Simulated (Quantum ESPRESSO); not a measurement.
**SrFeO3 under changes of volume**

One of the cells (11.226 Å³/atom); the others are scaled copies at fixed shape and fractional positions:

```
Sr Fe O
1.0
     3.82881    0.00000    0.00000
     0.00000    3.82881    0.00000
     0.00000    0.00000    3.82881
Sr Fe O
1 1 3
Cartesian
  0.0000 0.0000 0.0000
  1.9144 1.9144 1.9144
  1.9144 1.9144 0.0000
  1.9144 0.0000 1.9144
  0.0000 1.9144 1.9144
```

The cell is a database's computed one.

```yaml
Program: Quantum ESPRESSO 7.5
Functional: PBEsol
Potentials_or_basis: GBRV 1.5 PBEsol
Cutoff: 762 eV
Density_cutoff: 6095 eV
k_mesh: 7 × 7 × 7
Occupations: fermi-dirac, width 0.05 eV
Spin: collinear spin, ferromagnetic start
Starting_moments: "[0.0, 3.0, 0.0, 0.0, 0.0] μB"
```

```tsv
volume (Å³/atom)	energy over the lowest point (meV/atom)	pressure (GPa)	moment (μB per cell)
10.552	?	?	?
10.777	0.00	0.5	3.24
11.001	1.90	-2.7	3.33
11.226	7.18	-4.5	3.60
11.450	13.90	-6.7	3.76
11.675	24.42	-9.2	3.80
11.899	38.66	-11.6	3.82
```

Question: What does the run at 10.552 Å³/atom give?

Answer: Energy over the lowest point 3.49 meV/atom; pressure 4.4 GPa; moment 3.21 μB per cell.

Worked out: A Birch-Murnaghan fit of order 3 (a polynomial in V^(-2/3)) to the other rows has no minimum within the range. It gives -1.06 meV/atom at 10.552 Å³/atom, against the run's 3.49, and -dE/dV = -0.4 GPa, against 4.4. A parabola through the other rows of the moment, of slope 1.28 μB per Å³/atom there, extrapolates to 2.93 μB, against the run's 3.21.

Energies are extrapolated to zero smearing.

Caveats: a cell with one magnetic atom can't hold antiferromagnetic order, which such compounds often take.

Cost: 7 timed runs behind this (PBEsol single point; inputs of 5 atoms) took 32 to 48 s of wall time each (median 37 s), on 2 MPI ranks of Intel Xeon 6975P-C (Granite Rapids). Launch command: `OMP_NUM_THREADS=1 mpirun -n 2 pw.x -nk 2 -in pw.in > pw.out`. The hosts were shared, so the times are rough.
